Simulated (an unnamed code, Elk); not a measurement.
# Density of states of GdN

```
CELL_PARAMETERS angstrom
0.00000 2.49950 2.49950
2.49950 0.00000 2.49950
2.49950 2.49950 0.00000
ATOMIC_POSITIONS crystal
Gd 0.00000 0.00000 0.00000
N 0.50000 0.50000 0.50000
```

Conventional cell: a = 4.999 Å, b = 4.999 Å, c = 4.999 Å, α = 90.00°, β = 90.00°, γ = 90.00°. Around Gd (atom 1) lie 6 N at 2.50 Å. N (atom 2) is surrounded by 6 Gd at 2.50 Å.

The cell is COD entry 9008638, as deposited and not checked against the literature; nothing was relaxed.

Where the f shell is localised, expect the real compound to differ from this run without U.

Runs of this kind can end on a higher state of the open shell or of the magnetic order, so this needn't be the ground state of the method.

No spin–orbit coupling, which matters for the heavy atoms here.

All numbers below come from DFT, PBE, all-electron APW+lo, Dirac cores, scalar-relativistic bands in Elk 11.2.3 with local patches.

The runs use a Γ-centred 10×10×10 k mesh, Fermi–Dirac smearing of 0.0544 eV, R·Kmax = 8 on the mean sphere radius, lmax = 10, spin-polarised from start moments Gd1 up, ending with a cell moment of 7.00 μB; the unnamed code's LAPW agrees with Elk's plain run of this crystal in finding no gap and within 0.2 μB a magnetic atom in the moment (where the two part, Elk's levels and gaps are left out).

States per eV and cell, averaged over 0.6 eV, from -4.4 to 3.5 eV, with energies (bin centres) from the Fermi level; empty bins are left out. The partial columns, the largest 5 alone, are parts inside the muffin-tin spheres by angular momentum, or the part between the spheres (interstitial), summed over atoms of an element and both spins.

```
E (eV)  spin-up  spin-down  Gd f  interstitial   N p  Gd d  Gd p
  -4.2     0.70       0.01  0.43          0.14  0.10  0.03  0.00
  -3.6     9.51       0.23  8.90          0.41  0.30  0.07  0.01
  -3.0     2.68       0.67  2.27          0.46  0.42  0.11  0.02
  -2.4     0.94       0.85  0.17          0.60  0.72  0.21  0.04
  -1.9     1.66       1.65  0.17          1.08  1.49  0.41  0.12
  -1.3     1.18       1.64  0.20          0.91  1.30  0.27  0.14
  -0.7     0.52       0.13  0.07          0.19  0.31  0.06  0.02
  -0.1     0.10       0.00  0.01          0.03  0.05  0.01  0.00
   0.5     0.06       0.05  0.01          0.04  0.01  0.03  0.00
   1.0     0.13       0.88  0.62          0.20  0.03  0.14  0.00
   1.6     0.20       8.48  8.09          0.33  0.06  0.17  0.01
   2.2     0.29       2.77  2.62          0.17  0.10  0.16  0.00
   2.8     0.41       0.29  0.16          0.21  0.09  0.23  0.00
   3.3     0.47       0.38  0.11          0.28  0.11  0.33  0.00
```

(1) Which of the resolved shells contributes most within 0.3 eV of the Fermi level?

(2) Where is the centre of the filled Gd f states between -15 eV and the top of the filled states?

Answers

(1) N p, with 43 % of all states there; Gd d follows with 15 %.

(2) -3.43 eV from the Fermi level.

Wall times with 2 atoms in the input: unnamed code, 84 s on one thread of Arm Neoverse V1. Time covers all that its run computed. Some hosts were shared, and the unnamed code was a development build.
